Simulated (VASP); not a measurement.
# GaAs (Pmm2) in VASP: further runs

Runs on GaAs. Level: PBEsol. Tasks: single point.

Program: VASP 6.6.1. These are calculated values, not measurements. Logs are shortened: lines on timing, memory, paths and dates and some standing lists are left out, and cuts for length are marked.

## (1) The crystal as given

It takes space group Pmm2 (No. 25, orthorhombic). Conventional cell: a = 2.675 Å, b = 5.269 Å, c = 2.822 Å, α = 90.00°, β = 90.00°, γ = 90.00°. As (site symmetry mm2) is surrounded by 4 As at 2.68 to 2.82 Å and 2 Ga at 2.82 Å. Ga (site symmetry mm2) has 4 Ga at 2.68 to 2.82 Å and 2 As at 2.82 Å as nearest neighbours.

Measurements of this composition are mostly on another form, of space group No. 216.

## (2) Single point, PBEsol

INCAR reads:

```
SYSTEM = GaAs
PREC = Accurate ; ENCUT = 800
EDIFF = 1E-6 ; ISMEAR = 0
SIGMA = 0.05 ; LREAL = .FALSE.
LASPH = .FALSE. ; NELM = 100
ALGO = Normal ; ISIF = 2
LWAVE = .FALSE. ; LCHARG = .FALSE.
GGA = PS ; NBANDS = 16
ADDGRID = .FALSE.
```

KPOINTS reads:

```
Automatic mesh
0
G
  6 3 6
  0 0 0
```

POSCAR reads:

```
GaAs
1.0
    2.6750630000      0.0000000000      0.0000000000
    0.0000000000      5.2694780000      0.0000000000
    0.0000000000      0.0000000000      2.8221000000
As Ga
1 1
Direct
    0.0000000000      0.0000000000      0.0006130000
    0.0000000000      0.5000000000      0.6493870000
```

Potentials or basis: VASP PAW PBE potentials, release 64 (As, Ga_h).

Run with:

```bash
> cat potpaw_PBE.64/As/POTCAR potpaw_PBE.64/Ga_h/POTCAR > POTCAR
> mpirun -np 1 vasp_std > vasp.out
```

OUTCAR:

```text
SYSTEM = GaAs
   PREC = Accurate
   ENCUT = 800
   EDIFF = 1E-6
   ISMEAR = 0
   LREAL = .FALSE.
   LASPH = .FALSE.
   NELM = 100
   ISIF = 2
   GGA = PS

 Found     32 irreducible k-points:

 Following reciprocal coordinates:
            Coordinates               Weight
  0.000000  0.000000  0.000000      1.000000
  0.166667  0.000000  0.000000      2.000000
  0.333333  0.000000  0.000000      2.000000
  0.500000  0.000000  0.000000      1.000000
  0.000000  0.333333  0.000000      2.000000
  0.166667  0.333333  0.000000      4.000000
   k-points           NKPTS =     32   k-points in BZ     NKDIM =     32   number of bands    NBANDS=     16
   number of dos      NEDOS =    301   number of ions     NIONS =      2
   total plane-waves  NPLWV =  39200
   dimension x,y,z NGX =    28 NGY =   50 NGZ =   28
   dimension x,y,z NGXF=    56 NGYF=  100 NGZF=   56
   ions per type =               1   1
   NGX,Y,Z   is equivalent  to a cutoff of  17.40, 15.77, 16.49 a.u.
   NGXF,Y,Z  is equivalent  to a cutoff of  34.80, 31.55, 32.99 a.u.
 SYSTEM =  GaAs
   PREC   = accura    normal or accurate (medium, high low for compatibility)
   ISTART =      0    job   : 0-new  1-cont  2-samecut
   ICHARG =      2    charge: 1-file 2-atom 10-const
   ISPIN  =      1    spin polarized calculation?
   LNONCOLLINEAR =      F non collinear calculations
   LSORBIT =      F    spin-orbit coupling
   LASPH  =      F    aspherical Exc in radial PAW
   ENCUT  =  800.0 eV  58.80 Ry    7.67 a.u.   6.17 12.15  6.51*2*pi/ulx,y,z
   NELM   =    100;   NELMIN=  2; NELMDL= -5     # of ELM steps
   EDIFF  = 0.1E-05   stopping-criterion for ELM
   LREAL  =      F    real-space projection
   EDIFFG = 0.1E-04   stopping-criterion for IOM
   NSW    =      0    number of steps for IOM
   IBRION =     -1    ionic relax: 0-MD 1-quasi-New 2-CG
   NFREE  =      0    steps in history (QN), initial steepest desc. (CG)
   ISIF   =      2    stress and relaxation
   ISYM   =      2    0-nonsym 1-usesym 2-fastsym
   POTIM  = 0.5000    time-step for ionic-motion
   TEBEG  =    0.0;   TEEND  =   0.0 temperature during run
   PSTRESS=    0.0 pullay stress
   NELECT =      18.0000    total number of electrons
   NUPDOWN=      -1.0000    fix difference up-down
   EMIN   =  10.00;   EMAX   =-10.00  energy-range for DOS
   EFERMI =   0.00;   METHOD = LEGACY
   ISMEAR =     0;   SIGMA  =   0.05  broadening in eV -4-tet -1-fermi 0-gaus
   EFERMI_NEDOS =   21; number of points for ismear=-14 and -15
   IALGO  =     38    algorithm
   IMIX   =      4    mixing-type and parameters
     AMIX     =   0.40;   BMIX     =  1.00
     AMIX_MAG =   1.60;   BMIX_MAG =  1.00
  volume/ion in A,a.u.               =      19.89       134.23
  Fermi-wavevector in a.u.,A,eV,Ry     =   1.256824  2.375052 21.491839  1.579606
  Thomas-Fermi vector in A             =   2.390513
   LORBIT       =      0    0 simple, 1 ext, 2 COOP (PROOUT), +10 PAW based schemes
   GGA     = PS    functional components
   LHFCALC =     F    Hartree Fock is set to
   AEXX    =    0.0000 exact exchange contribution
   IVDW    =     0    specifies the selected vdW correction
   LEPSILON=     F    determine dielectric tensor
   LRPA    =     F    only Hartree local field effects (RPA)
 non-spin polarized calculation
 Gauss-broadening in eV      SIGMA  =   0.05
  energy-cutoff  :      800.00
  volume of cell :       39.78
 maximum number of plane-waves:      2068
 NGX is ok and might be reduce to    28
   NGX = 13   NGY = 25   NGZ = 13

 number of electron      17.9999998 magnetization

 Free energy of the ion-electron system (eV)
  ---------------------------------------------------
  ext. energy  EPLUGINS =         0.00000000
  ---------------------------------------------------
  free energy    TOTEN  =        -8.40355480 eV

  energy without entropy =       -8.40248613  energy(sigma->0) =       -8.40302047

 E-fermi :   6.1310     XC(G=0): -10.6506

 val. band max:        6.1213805529   @ k =   0.3333   0.0000   0.5000
 cond. band min:       6.1829472246   @ k =   0.5000   0.3333   0.5000
 fundamental gap:      0.0615666717
 Fermi energy:         6.1309949545

 k-point     1 :       0.0000    0.0000    0.0000
  band No.  band energies     occupation
      1      -9.0558      2.00000
      2      -8.9598      2.00000
      3      -8.7059      2.00000
      4      -8.6218      2.00000
      5      -8.5751      2.00000
      6      -7.7895      2.00000
[... 8 lines left out ...]
     15      17.6472      0.00000
     16      18.1366      0.00000

 k-point     2 :       0.1667    0.0000    0.0000
  band No.  band energies     occupation
      1      -8.9863      2.00000
      2      -8.8996      2.00000
      3      -8.7008      2.00000
      4      -8.6782      2.00000
      5      -8.6170      2.00000
      6      -7.2572      2.00000
[... 8 lines left out ...]
     15      17.3640      0.00000
     16      18.3885      0.00000

 k-point     3 :       0.3333    0.0000    0.0000
  band No.  band energies     occupation
      1      -8.9361      2.00000
      2      -8.7870      2.00000
      3      -8.7051      2.00000
      4      -8.6995      2.00000
      5      -8.6904      2.00000
      6      -5.7338      2.00000
[... 8 lines left out ...]
     15      18.9478      0.00000
     16      19.7922      0.00000

 k-point     4 :       0.5000    0.0000    0.0000
  band No.  band energies     occupation
      1      -8.9206      2.00000
      2      -8.8393      2.00000
      3      -8.7402      2.00000
      4      -8.6852      2.00000
      5      -8.6030      2.00000
      6      -4.2848      2.00000
[... 8 lines left out ...]
     15      19.9958      0.00000
     16      20.3748      0.00000

 k-point     5 :       0.0000    0.3333    0.0000
  band No.  band energies     occupation
      1      -9.0537      2.00000
      2      -8.9230      2.00000
      3      -8.7087      2.00000
      4      -8.6221      2.00000
      5      -8.5751      2.00000
      6      -7.6337      2.00000
[... 8 lines left out ...]
     15      16.9031      0.00000
     16      17.8090      0.00000

 k-point     6 :       0.1667    0.3333    0.0000
  band No.  band energies     occupation
      1      -8.9858      2.00000
      2      -8.8681      2.00000
      3      -8.7032      2.00000
      4      -8.6821      2.00000
      5      -8.6169      2.00000
      6      -7.0963      2.00000
[... 8 lines left out ...]
     15      18.4171      0.00000
     16      18.8783      0.00000

 [... further k-points ...]

------------------------ aborting loop because EDIFF is reached ----------------------------------------

  FORCE on cell =-STRESS in cart. coord.  units (eV):
  Direction    XX          YY          ZZ          XY          YZ          ZX
  --------------------------------------------------------------------------------------
  -------------------------------------------------------------------------------------
  Total       -0.7183845     -0.4037979     -1.3375420      0.0000000      0.0000000      0.0000000
  in kB      -28.9330047    -16.2629988    -53.8696300      0.0000000      0.0000000      0.0000000
  external PRESSURE =     -33.0218778 kB  Pullay stress =       0.0000000 kB

 VOLUME and BASIS-vectors are now :
 -----------------------------------------------------------------------------
  energy-cutoff  :      800.00
  volume of cell :       39.78
      direct lattice vectors                 reciprocal lattice vectors
     2.675063000  0.000000000  0.000000000     0.373822972  0.000000000  0.000000000
     0.000000000  5.269478000  0.000000000     0.000000000  0.189772118  0.000000000
     0.000000000  0.000000000  2.822100000     0.000000000  0.000000000  0.354346054

 POSITION                                       TOTAL-FORCE (eV/Angst)
 -----------------------------------------------------------------------------------
      0.00000      0.00000      0.00173         0.000000      0.000000     -0.090489
      0.00000      2.63474      1.83264         0.000000      0.000000      0.090489
 -----------------------------------------------------------------------------------
    total drift:                               -0.000000      0.000000      0.001252

  FREE ENERGIE OF THE ION-ELECTRON SYSTEM (eV)
  ---------------------------------------------------
  free  energy   TOTEN  =        -8.4035548037 eV

  energy  without entropy=       -8.4024861284  energy(sigma->0) =       -8.40302047
```

Run time: 11 s. Hardware: 1 thread of Intel Xeon 6975P-C (Granite Rapids), shared host; peak memory 0.2 GiB.

The run converged, but some of its settings lie outside the range that counts as converged, so its numbers aren't taken as properties of the crystal.

What came out:

| Property | Result |
| --- | --- |
| Free energy | -8.4036 eV |
| Pressure | -3.3 GPa |
| Largest force | 0.090 eV/Å |
| Band gap on the k mesh | none (metal or under the smearing width) |

Caveat: the k mesh is coarse (spacing up to 0.40 Å⁻¹), so the values aren't converged; the PAW data sets were made with another functional, which shifts forces and pressure a little.

## (3) Single point, PBEsol

INCAR is that of step 2.

KPOINTS is that of step 2.

POSCAR reads:

```
GaAs
1.0
    2.6750630000      0.0000000000      0.0000000000
    0.0000000000      5.2694780000      0.0000000000
    0.0000000000      0.0000000000      2.8221000000
As Ga
1 1
Direct
    0.0141310000      0.0026390000     -0.0361220000
   -0.0024510000      0.4976780000      0.6388620000
```

Potentials or basis: VASP PAW PBE potentials, release 64 (As, Ga_h).

Run with:

```bash
> cat potpaw_PBE.64/As/POTCAR potpaw_PBE.64/Ga_h/POTCAR > POTCAR
> mpirun -np 1 vasp_std > vasp.out
```

Run time: 19 s. Hardware: 1 thread of Intel Xeon 6975P-C (Granite Rapids), shared host; peak memory 0.23 GiB.

The run converged, but some of its settings lie outside the range that counts as converged, so its numbers aren't taken as properties of the crystal.

What came out:

```yaml
Free_energy: -8.4085 eV
Pressure: -3.2 GPa
Largest_force: 0.100 eV/Å
Band_gap_on_the_k_mesh: none (metal or under the smearing width)
```

Caveat: the k mesh is coarse (spacing up to 0.40 Å⁻¹), so the values aren't converged; the PAW data sets were made with another functional, which shifts forces and pressure a little.

## (4) Single point, PBEsol

INCAR reads:

```
SYSTEM = GaAs
PREC = Normal ; ENCUT = 800
EDIFF = 1E-4 ; ISMEAR = 0
SIGMA = 0.05 ; LREAL = Auto
LASPH = .TRUE. ; NELM = 100
ALGO = Normal ; ISIF = 2
LWAVE = .FALSE. ; LCHARG = .FALSE.
GGA = PS ; NBANDS = 16
ADDGRID = .FALSE.
```

KPOINTS is that of step 3.

POSCAR reads:

```
GaAs
1.0
    2.6750630000      0.0000000000      0.0000000000
    0.0000000000      5.2694780000      0.0000000000
    0.0000000000      0.0000000000      2.8221000000
As Ga
1 1
Direct
    0.0000000000      0.0000000000      0.0006130000
    0.0000000000      0.5000000000      0.6493870000
```

Run with:

```bash
> cat potpaw_PBE.64/As/POTCAR potpaw_PBE.64/Ga_h/POTCAR > POTCAR
> mpirun -np 1 vasp_std > vasp.out
```

Wall time 7.2 s (1 thread of Intel Xeon 6975P-C (Granite Rapids), shared host); peak memory 0.14 GiB.

The run converged, but some of its settings lie outside the range that counts as converged, so its numbers aren't taken as properties of the crystal.

Results:

```yaml
Free_energy: -8.4047 eV
Pressure: -3.2 GPa
Largest_force: 0.086 eV/Å
Band_gap_on_the_k_mesh: none (metal or under the smearing width)
```

Caveat: the k mesh is coarse (spacing up to 0.40 Å⁻¹), so the values aren't converged; the PAW data sets were made with another functional, which shifts forces and pressure a little.
